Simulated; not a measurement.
# CaCl2 (P4_2/mnm): notebook

One crystal, CaCl2, is run at these levels: PBEsol, RPBE, revPBE; tasks: relaxation of cell and atoms.

Everything below comes from runs of the program. Logs are shortened: lines on timing, memory, paths and dates and some standing lists are left out, and cuts for length are marked.

## Step 1: Starting point

It takes space group P4_2/mnm (No. 136, tetragonal). The conventional cell has a = 6.405 Å, b = 6.405 Å, c = 4.184 Å, α = 90.00°, β = 90.00°, γ = 90.00°. Ca (site symmetry mmm) has 6 Cl at 2.75 Å as nearest neighbours. Cl (site symmetry m2m) is surrounded by 3 Ca at 2.75 Å.

The cell comes from a database or a generator and needn't be the stable form of this composition.

## Step 2: Relaxation of cell and atoms, PBEsol

input.yaml reads:

```yaml
crystal:
  lattice:
    - [6.40523845, 0.0, 0.0]
    - [0.0, 6.40523845, 0.0]
    - [0.0, 0.0, 4.18432545]
  atoms:
    - { symbol: Ca, position: [0.0, 0.0, 0.0] }
    - { symbol: Ca, position: [0.5, 0.5, 0.5] }
    - { symbol: Cl, position: [0.19679613, 0.80320387, 0.5] }
    - { symbol: Cl, position: [0.30320387, 0.30320387, 0.0] }
    - { symbol: Cl, position: [0.80320387, 0.19679613, 0.5] }
    - { symbol: Cl, position: [0.69679613, 0.69679613, 0.0] }
hamiltonian:
  xc: pbesol
  pseudopotentials: { kind: paw }
kpoints:
  mp_grid: { grid: [3, 3, 5] }
scf:
  occupations: { method: fermi_dirac, width: 0.05 }
output:
  forces: true
  stress: true
  eigenvalues: true
  write_density: true
  write_potential: true
  elf: true
  volumetric_format: npy
relax:
  f_tol: 0.01
  max_steps: 40
  cell: { stress_tol: 0.05 }
```

Potentials or basis: built-in PAW.

On the command line:

```sh
> dft run input.yaml --threads 2 --pin off --max-ram 5632MiB --backend cpu --events-out ev --progress --plain --runs-dir out
```

The program printed:

```text
Warning: RAYON_NUM_THREADS=2 ignored (pool sized by the plan → 2); use --threads N
Engine: dft, aarch64-unknown-linux-gnu
Pseudopotentials: kind: paw
Pseudopotential: Ca, paw, valence charge 10, recommended cutoff 420 eV (normal), Ca.paw
Pseudopotential: Cl, paw, valence charge 7, recommended cutoff 420 eV (normal), Cl.paw
Functional definition: PBEsol
  exchange = pbesol_x
  correlation = pbesol_c
Crystal: 6 atoms, lattice volume = 171.671 Å³
Basis set: ecut = 420 eV, 3337 PW (Γ), exchange–correlation on 90×90×60 points (8 copies of the dense FFT grid, shifted against one another)
Bands: 30, of which v1, the nominal top of the filled ones, is band 24 counted from 1 (23 counted from 0)
Symmetry: 16 space group operations
Space group: P42/mnm (ITA 136), of the structure as read, at distance tolerance 5.6e-5 Å
k-points: 9 of 45
Non-local potential: Ca, projectors of the file, l = 0: 3, l = 1: 2, l = 2: 2
Non-local potential: Cl, projectors of the file, l = 0: 2, l = 1: 2, l = 2: 2
PAW form: soft (Blöchl's): semilocal exchange-correlation on the pseudo side does not see the compensation charge
PAW frozen core: Ca, regenerated for the run's functional, and the local potential with it (the file was generated under x = pbe(κ = 0.804, μ = 0.2195149727645171), c = pbe(β = 0.06672455060314922))
PAW frozen core: Cl, regenerated for the run's functional, and the local potential with it (the file was generated under x = pbe(κ = 0.804, μ = 0.2195149727645171), c = pbe(β = 0.06672455060314922))
PAW one-centre angular grid: Ca, 110 points (default); XC on 64 Gauss nodes
PAW one-centre angular grid: Cl, 110 points (default); XC on 64 Gauss nodes
Initial density: superposition of atomic densities (neutral atoms: chi_scale 0, normalization atom), corrected by the library's trained network
Initial wavefunctions: pseudopotential atomic-orbital guess
Functional: x = pbesol(κ = 0.804, μ = 0.12345679012345678), c = pbesol(β = 0.046)
SCF iter   1: F=—  HF=-7845.089409 eV  |F-HF|=—  |Δ(HF+E_count)|=         —  Δρ=3.47e-3  dr2=3.00e-2  ethr=1.77e-3  ⟨swp⟩=10.0  Hψ=1531  notcnv=0
preconditioner: auto → Resta (q_TF=auto, 2.206 Å⁻¹)  ε∞=2.7  [insulator: Δε(μ)=5.140 eV  Ē_g=14.465 eV  σ=0.050 eV  W_gap=1.00  n_scr=38 (ndim 8)  ℏωp=18.8 eV  f_vac=0.095  D(μ)=0.00/eV (n_scr^D=0)  ε∞_Penn≈2.7]
SCF iter   2: F=—  HF=-7845.081379 eV  |F-HF|=—  |Δ(HF+E_count)|=   8.03e-3  Δρ=1.40e-3  dr2=4.45e-3  ethr=6.24e-5  ⟨swp⟩=2.0  Hψ=456  notcnv=0  defer=2
SCF iter   3: F=—  HF=-7845.080718 eV  |F-HF|=—  |Δ(HF+E_count)|=   6.61e-4  Δρ=3.97e-4  dr2=1.70e-4  ethr=9.27e-6  ⟨swp⟩=2.0  Hψ=399  notcnv=0  defer=3
SCF iter   4: F=—  HF=-7845.080834 eV  |F-HF|=—  |Δ(HF+E_count)|=   1.16e-4  Δρ=1.15e-4  dr2=4.23e-5  ethr=3.55e-7  ⟨swp⟩=2.0  Hψ=398  notcnv=0  defer=3
SCF iter   5: F=—  HF=-7845.080838 eV  |F-HF|=—  |Δ(HF+E_count)|=   3.40e-6  Δρ=2.23e-5  dr2=1.21e-6  ethr=8.82e-8  ⟨swp⟩=2.0  Hψ=380  notcnv=0  defer=3
SCF iter   6: F=—  HF=-7845.080840 eV  |F-HF|=—  |Δ(HF+E_count)|=   2.29e-6  Δρ=7.20e-6  dr2=1.22e-7  ethr=2.08e-10  ⟨swp⟩=14.2  Hψ=2183  notcnv=0
SCF iter   7: F=-7845.080840 eV  HF=-7845.080840 eV  |F-HF|=6.67e-10  |Δ(HF+E_count)|=   7.74e-8  Δρ=1.38e-6  dr2=4.57e-9  ethr=2.08e-10  ⟨swp⟩=8.9  Hψ=1645  notcnv=0
SCF 1 converged in 7 iterations: F = -7845.080840 eV  dr2 = 4.57e-9
relax step   1: F+E_penalty+E_count = -7845.08084016 eV  Δ(F+E_penalty+E_count) = +0.000e0 eV  max|allowed force component| = 3.785e-2 eV/Å  Δτ_max = 0.0000 Å  P = -1.073 GPa  Ω = 171.671 Å³  (7 SCF iters, dr2 threshold 1.00e-7 eV, accepted)
Crystal: 6 atoms, lattice volume = 166.117 Å³
Basis set: ecut = 420 eV, 3297 PW (Γ), exchange–correlation on 90×90×60 points (8 copies of the dense FFT grid, shifted against one another)
Initial density: handed on by an earlier stage of this run
Initial wavefunctions: those handed on with the density
iter 1 solved again at ethr=2.65e-5 eV; its pass at ethr=3.10e-3 eV (dr2=1.27e-2 eV) is discarded
SCF iter   1: F=—  HF=-7845.105094 eV  |F-HF|=—  |Δ(HF+E_count)|=         —  Δρ=1.71e-3  dr2=1.35e-2  ethr=2.65e-5  ⟨swp⟩=1.2  Hψ=1451  notcnv=0
preconditioner: auto → Resta (q_TF=auto, 2.218 Å⁻¹)  ε∞=2.7  [insulator: Δε(μ)=5.150 eV  Ē_g=14.543 eV  σ=0.050 eV  W_gap=1.00  n_scr=38 (ndim 8)  ℏωp=19.1 eV  f_vac=0.072  D(μ)=0.00/eV (n_scr^D=0)  ε∞_Penn≈2.7]
SCF iter   2: F=—  HF=-7845.100352 eV  |F-HF|=—  |Δ(HF+E_count)|=   4.74e-3  Δρ=8.20e-4  dr2=3.10e-3  ethr=2.65e-5  ⟨swp⟩=2.0  Hψ=431  notcnv=0
SCF iter   3: F=—  HF=-7845.099144 eV  |F-HF|=—  |Δ(HF+E_count)|=   1.21e-3  Δρ=2.42e-4  dr2=2.41e-4  ethr=6.46e-6  ⟨swp⟩=3.0  Hψ=528  notcnv=0
SCF iter   4: F=—  HF=-7845.099131 eV  |F-HF|=—  |Δ(HF+E_count)|=   1.28e-5  Δρ=5.88e-5  dr2=8.82e-6  ethr=5.02e-7  ⟨swp⟩=2.4  Hψ=442  notcnv=0
SCF iter   5: F=-7845.099145 eV  HF=-7845.099144 eV  |F-HF|=1.06e-6  |Δ(HF+E_count)|=   1.27e-5  Δρ=1.41e-5  dr2=4.53e-7  ethr=1.25e-9  ⟨swp⟩=9.7  Hψ=2178  notcnv=0
SCF 2 converged in 5 iterations: F = -7845.099145 eV  dr2 = 4.53e-7
relax step   2: F+E_penalty+E_count = -7845.09914524 eV  Δ(F+E_penalty+E_count) = -1.831e-2 eV  max|allowed force component| = 1.582e-2 eV/Å  Δτ_max = 0.0072 Å  P = +0.079 GPa  Ω = 166.117 Å³  energy of the carried Pulay correction = +4.319e-5 eV  (5 SCF iters, dr2 threshold 6.00e-7 eV, accepted)
Crystal: 6 atoms, lattice volume = 166.409 Å³
iter 1 solved again at ethr=2.46e-7 eV; its pass at ethr=3.10e-3 eV (dr2=1.18e-4 eV) is discarded
SCF iter   1: F=—  HF=-7845.099458 eV  |F-HF|=—  |Δ(HF+E_count)|=         —  Δρ=2.21e-4  dr2=8.16e-5  ethr=2.46e-7  ⟨swp⟩=3.6  Hψ=1634  notcnv=0
preconditioner: auto → Resta (q_TF=auto, 2.218 Å⁻¹)  ε∞=2.7  [insulator: Δε(μ)=5.251 eV  Ē_g=14.593 eV  σ=0.050 eV  W_gap=1.00  n_scr=38 (ndim 8)  ℏωp=19.1 eV  f_vac=0.080  D(μ)=0.00/eV (n_scr^D=0)  ε∞_Penn≈2.7]
SCF iter   2: F=—  HF=-7845.099445 eV  |F-HF|=—  |Δ(HF+E_count)|=   1.27e-5  Δρ=1.17e-4  dr2=2.27e-5  ethr=1.70e-7  ⟨swp⟩=2.4  Hψ=432  notcnv=0
SCF iter   3: F=—  HF=-7845.099448 eV  |F-HF|=—  |Δ(HF+E_count)|=   2.76e-6  Δρ=1.96e-5  dr2=1.08e-6  ethr=4.73e-8  ⟨swp⟩=2.9  Hψ=501  notcnv=0
SCF iter   4: F=—  HF=-7845.099435 eV  |F-HF|=—  |Δ(HF+E_count)|=   1.27e-5  Δρ=5.17e-6  dr2=5.66e-8  ethr=2.24e-9  ⟨swp⟩=2.9  Hψ=526  notcnv=0
SCF iter   5: F=-7845.099435 eV  HF=-7845.099435 eV  |F-HF|=5.21e-9  |Δ(HF+E_count)|=   6.31e-8  Δρ=1.20e-6  dr2=2.99e-9  ethr=3.60e-11  ⟨swp⟩=8.6  Hψ=1660  notcnv=0
SCF 3 converged in 5 iterations: F = -7845.099435 eV  dr2 = 2.99e-9
relax step   3: F+E_penalty+E_count = -7845.09943534 eV  Δ(F+E_penalty+E_count) = -2.901e-4 eV  max|allowed force component| = 3.407e-3 eV/Å  Δτ_max = 0.0057 Å  P = -0.002 GPa  Ω = 166.409 Å³  energy of the carried Pulay correction = +4.088e-5 eV  (5 SCF iters, dr2 threshold 1.73e-8 eV, accepted)
Initial wavefunctions: pseudopotential atomic-orbital guess (no wavefunctions were taken with the density)
iter 1 solved again at ethr=6.67e-7 eV; its pass at ethr=3.10e-3 eV (dr2=3.20e-4 eV) is discarded
SCF iter   1: F=—  HF=-7845.099405 eV  |F-HF|=—  |Δ(HF+E_count)|=         —  Δρ=7.04e-6  dr2=1.08e-8  ethr=6.67e-7  ⟨swp⟩=3.2  Hψ=2307  notcnv=0
eigensolver tolerance schedule: the retry pair's looser diagonalisation over-reported the residual by 29660.36 of it (diagonalisation noise at an unbounded share of the residual, at the tolerance the schedule requests for it); recorded, not acted on — ethr = c·dr2/N_el stays at c = 1.0e-1
preconditioner: auto → Resta (q_TF=auto, 2.218 Å⁻¹)  ε∞=2.7  [insulator: Δε(μ)=5.244 eV  Ē_g=14.589 eV  σ=0.050 eV  W_gap=1.00  n_scr=38 (ndim 8)  ℏωp=19.1 eV  f_vac=0.079  D(μ)=0.00/eV (n_scr^D=0)  ε∞_Penn≈2.7]
SCF iter   2: F=—  HF=-7845.099401 eV  |F-HF|=—  |Δ(HF+E_count)|=   3.90e-6  Δρ=3.56e-6  dr2=3.38e-9  ethr=2.25e-11  ⟨swp⟩=2.9  Hψ=560  notcnv=0
SCF iter   3: F=—  HF=-7845.099401 eV  |F-HF|=—  |Δ(HF+E_count)|=   8.94e-9  Δρ=5.45e-7  dr2=5.15e-10  ethr=7.05e-12  ⟨swp⟩=2.0  Hψ=486  notcnv=0
SCF iter   4: F=—  HF=-7845.099401 eV  |F-HF|=—  |Δ(HF+E_count)|=  1.26e-10  Δρ=2.21e-7  dr2=1.07e-10  ethr=1.07e-12  ⟨swp⟩=2.0  Hψ=372  notcnv=0
SCF iter   5: F=-7845.099401 eV  HF=-7845.099401 eV  |F-HF|=3.64e-12  |Δ(HF+E_count)|=  1.00e-10  Δρ=5.73e-8  dr2=4.69e-12  ethr=1.00e-12  ⟨swp⟩=7.3  Hψ=1381  notcnv=0
SCF 4 converged in 5 iterations: F = -7845.099401 eV  dr2 = 4.69e-12
relax step   4: F+E_penalty+E_count = -7845.09940141 eV  Δ(F+E_penalty+E_count) = +3.393e-5 eV  max|allowed force component| = 3.410e-3 eV/Å  Δτ_max = 0.0000 Å  P = -0.002 GPa  Ω = 166.409 Å³  stress off target by 1.28e-2 GPa  SCF on the basis re-selected at this cell (its energy is not comparable with the rows above)  (5 SCF iters)
basis re-selected at this cell: Δ(F+E_penalty+E_count) = +3.393e-5 eV, ΔP = -0.000 GPa vs the last step (what re-selecting the basis moved, of the pressure what is left beyond the Pulay correction that the steps carried, after the strain that the cell walked since its last selection, with what the two solves' SCF thresholds leave and, on support functions, any second-order correction that the steps lacked; it is no measure of the basis error at this ecutwfc). This SCF's stress stands 1.28e-2 GPa from its target on what of the cell is left free (relax.cell.stress_tol is 5.00e-2 GPa) and its largest allowed force component is 3.41e-3 eV/Å (relax.f_tol is 1.00e-2 eV/Å): within both
SCF converged after 5 iterations
Free energy (F): -7845.099401 eV
Harris-Foulkes:  -7845.099401 eV  (|F-HF|=3.64e-12)
Internal energy: -7845.099401 eV  (E = F + TS)
E sigma→0 (E₀):  -7845.099401 eV
Fermi energy:    4.440980 eV
--- Per-component energies (eV) ---
  E_band       = -430.606781
  E_kinetic    = 1200.637015
  E_local      = -2805.396417  (includes V_loc(G=0)·N_el)
  E_nonlocal   = 244.540481
  E_hartree    = 938.184856
  E_xc         = -696.721965
  E_vxc        = -827.629132  (∫ρ·V_xc dr)
  E_paw        = -4241.071793  (= ΣΔE_a)
  E_vpaw       = -119.128799  (= ΣTr[D̂ρ^β])
  E_aug_tail   = 0.000362  (compensation charges beyond the density's cutoff)
  E_ewald      = -2485.823257
  E_core_change = 0.551317  (= ΣΔE_core)
  E_smearing   = -0.000000  (= −TS)
  E_closure    = -0.000000  (closes the sum)
  Σ components = -7845.099401   (vs F -7845.099401, Δ=0.00e0)
--- Forces (eV/Å), atoms counted from 1 ---
  atom   1  Ca    -0.00000000     0.00000000    -0.00000000
  atom   2  Ca    -0.00000000     0.00000000     0.00000000
  atom   3  Cl    -0.00341023     0.00341023    -0.00000000
  atom   4  Cl     0.00341023     0.00341023     0.00000000
  atom   5  Cl     0.00341023    -0.00341023     0.00000000
  atom   6  Cl    -0.00341023    -0.00341023    -0.00000000
  max |Σ_I F_I| component: 1.30e-18 eV/Å
--- Stress (GPa, compression-positive) ---
        0.003349       0.000000       0.000000
        0.000000       0.003349       0.000000
        0.000000       0.000000      -0.012806
  P = ⅓ Tr σ = -0.0020 GPa (-0.020 kbar)
--- Band table (eV; the first three rows and the last of 9) ---
  k-point 0: bands = ["-36.3597", "-36.3582", "-17.5362", "-17.5362", "-17.4779", "-17.4779", "-17.4600", "-17.4532", "-11.3692", "-10.9548", "-10.8131", "-10.8131", "-1.1007", "-0.1325", "-0.0392", "0.4253", "0.4253", "0.5046", "0.5046", "0.5684", "1.3148", "1.5581", "1.5581", "1.8147", "7.0584", "7.2481", "7.6637", "8.0815", "8.0815", "8.0924"]
  k-point 1: bands = ["-36.3585", "-36.3573", "-17.5228", "-17.5228", "-17.4972", "-17.4924", "-17.4768", "-17.4768", "-11.2571", "-10.9171", "-10.8414", "-10.8414", "-0.9023", "-0.0782", "0.1411", "0.2277", "0.2277", "0.2656", "0.7165", "0.7165", "0.8070", "1.3928", "1.3928", "1.6634", "7.5081", "7.8845", "7.9364", "7.9364", "7.9728", "8.1073"]
  k-point 2: bands = ["-36.3563", "-36.3558", "-17.5560", "-17.5545", "-17.4994", "-17.4994", "-17.4765", "-17.4765", "-11.0321", "-10.8991", "-10.8875", "-10.8875", "-0.4626", "-0.0905", "-0.0816", "0.0521", "0.2262", "0.2262", "0.6224", "0.7105", "0.7105", "1.1426", "1.1426", "1.2174", "7.9650", "8.0967", "8.0967", "8.1822", "8.3773", "8.5476"]
  k-point 8: bands = ["-36.3561", "-36.3560", "-17.5632", "-17.5553", "-17.5000", "-17.4895", "-17.4783", "-17.4764", "-10.9826", "-10.9416", "-10.9013", "-10.8792", "-0.6239", "-0.4880", "-0.1636", "-0.1372", "0.3587", "0.4726", "0.5970", "0.7129", "1.1028", "1.2251", "1.3137", "1.4082", "7.5887", "7.8565", "8.0236", "8.4333", "8.4969", "8.6808"]
--- Relaxed structure (3 steps of the walk, 3 accepted, 1 SCFs on fresh bases) ---
  F+E_penalty+E_count = -7845.09940141 eV   max|allowed force component| = 3.410e-3 eV/Å   (the final SCF, on the basis selected at the relaxed cell)
  cell:  # Å, volume = 166.4095 Å³
    - [6.343287787467759, -2.7745152358119155e-35, 0.0]
    - [-2.7745152358119155e-35, 6.343287787467759, -8.323545707435747e-35]
    - [2.174996257187687e-34, -5.437490642969217e-35, 4.135701544793787]
  atoms:
    - { symbol: Ca, position: [4.513814459623545e-20, 9.027628919247134e-20, -5.417790909896382e-35] }
    - { symbol: Ca, position: [0.5, 0.5, 0.5000000000000001] }
    - { symbol: Cl, position: [0.1966319551846126, 0.8033680448153875, 0.5000000000000001] }
    - { symbol: Cl, position: [0.30336804481538737, 0.30336804481538737, -7.143812792695232e-35] }
    - { symbol: Cl, position: [0.8033680448153875, 0.1966319551846126, 0.5000000000000001] }
    - { symbol: Cl, position: [0.6966319551846124, 0.6966319551846124, -8.869834675494079e-35] }
```

Run time: 8.2 s. Hardware: 2 threads of Arm Neoverse V2, shared host; peak memory 0.41 GiB.

What came out:

```yaml
Free_energy: -7845.0994 eV
Relaxed_volume: 27.73 Å³/atom
Relaxed_cell: a = 6.343 Å, b = 6.343 Å, c = 4.136 Å, α = 90.00°, β = 90.00°, γ = 90.00°
Space_group_after_relaxing_to_0.05_Å: P4_2/mnm (No. 136)
Energy_gained_by_relaxing: 3.1 meV/atom
Ionic_steps: 4
Pressure_after_relaxing: 0.0 GPa
Largest_force_after_relaxing: 0.005 eV/Å
Band_gap_on_the_k_mesh: 5.24 eV, direct
```

Forces in eV/Å, atoms in the order of the input:
```
Ca   0.000  0.000  0.000
Ca   0.000  0.000  0.000
Cl  -0.003  0.003  0.000
Cl   0.003  0.003  0.000
Cl   0.003 -0.003  0.000
Cl  -0.003 -0.003  0.000
```

Step by step:
```csv
step,energy change (eV),largest force (eV/Å),volume (Å³)
1,0.0000,0.0535,171.67
2,-0.0183,0.0224,166.12
3,-0.0186,0.0048,166.41
4,-0.0186,0.0048,166.41
```

Final structure:
```xyz
6
Lattice="6.3433 0.0000 0.0000 0.0000 6.3433 0.0000 0.0000 0.0000 4.1357" Properties=species:S:1:pos:R:3 pbc="T T T"
Ca    0.0000    0.0000    0.0000
Ca    3.1716    3.1716    2.0679
Cl    1.2473    5.0960    2.0679
Cl    1.9244    1.9244    0.0000
Cl    5.0960    1.2473    2.0679
Cl    4.4189    4.4189    0.0000
```

Caveat: odd divisions of the mesh miss points on the zone boundary, where band edges often lie, so the gap on the mesh can be too wide; the plane-wave basis is chosen anew once the cell has moved, so the energies of steps on either side of that aren't comparable; the PAW data sets come from PBE, with cores solved anew for the run's functional, which leaves a small shift of forces and pressure. A k mesh can miss the band edges.

(Part 1 of 2 ends here.)
